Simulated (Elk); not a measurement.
**VO: near-edge spectrum at the O K edge**

```
V O
1.0
     0.00000    2.03550    2.03550
     2.03550    0.00000    2.03550
     2.03550    2.03550    0.00000
V O
1 1
Cartesian
  2.0355 2.0355 2.0355
  0.0000 0.0000 0.0000
```

Atoms are numbered in the order listed.

The geometry is COD entry 1537725, unchecked; take it as a test cell.

Semilocal functionals without U often leave such compounds metallic or with too small a gap, and the real magnetic order may differ.

Computed with DFT, PBE, all-electron APW+lo, Dirac cores, scalar-relativistic bands (Elk 11.2.3 with local patches).

The runs use a Γ-centred 12×12×12 k mesh, Fermi–Dirac smearing of 0.272 eV, R·Kmax = 8 on the mean sphere radius, lmax = 10, spin-polarised from start moments V1 up (the moments died away, and the run ended non-magnetic); no run of a second program bears this one out, and levels, gaps and moments can depend on Elk's basis and start.

The O 1s shell is put among the bands by a local orbital, and Im ε is summed over dipole transitions between independent particles: no core hole and no many-body shifts, Lorentzian width 0.27 eV, then smoothed by a Gaussian of σ = 0.45 eV. The mean is that of the xx, yy and zz components. Energies count from the threshold (the core level to the lowest empty state), 509 eV on the Kohn–Sham scale; measured edges lie higher. Heights depend on the basis, and the smearing of the occupations adds weight just under the threshold. Peak positions grow less certain, by 1 to 2 eV, past some 12 eV over an onset, and fine ripples come from the finite k mesh.

(1) Where do the distinct peaks (prominence of 5 units or more within the range shown) of the orientation-averaged spectrum lie (height, with the largest as 100)?

(2) Tabulate the spectrum, scaled to 100 at the maximum of the mean.

Results:

(1) 2.9 eV (89), 11.4 eV (100).

(2) 
| E − threshold (eV) | mean |
| --- | --- |
| -1.4 | 6 |
| -0.8 | 15 |
| -0.1 | 36 |
| 0.5 | 62 |
| 1.1 | 67 |
| 1.8 | 70 |
| 2.4 | 84 |
| 3.0 | 88 |
| 3.7 | 61 |
| 4.3 | 35 |
| 4.9 | 32 |
| 5.6 | 36 |
| 6.2 | 41 |
| 6.8 | 44 |
| 7.5 | 46 |
| 8.1 | 46 |
| 8.7 | 47 |
| 9.4 | 45 |
| 10.0 | 44 |
| 10.6 | 65 |
| 11.3 | 98 |
| 11.9 | 87 |
| 12.6 | 57 |
| 13.2 | 37 |
| 13.8 | 25 |
| 14.5 | 17 |
| 15.1 | 14 |
| 15.7 | 18 |
| 16.4 | 32 |
| 17.0 | 48 |
| 17.6 | 48 |

Run time: the Elk run behind this (2 atoms in its input) needed 24 min (wall time) on one thread (processor not recorded).
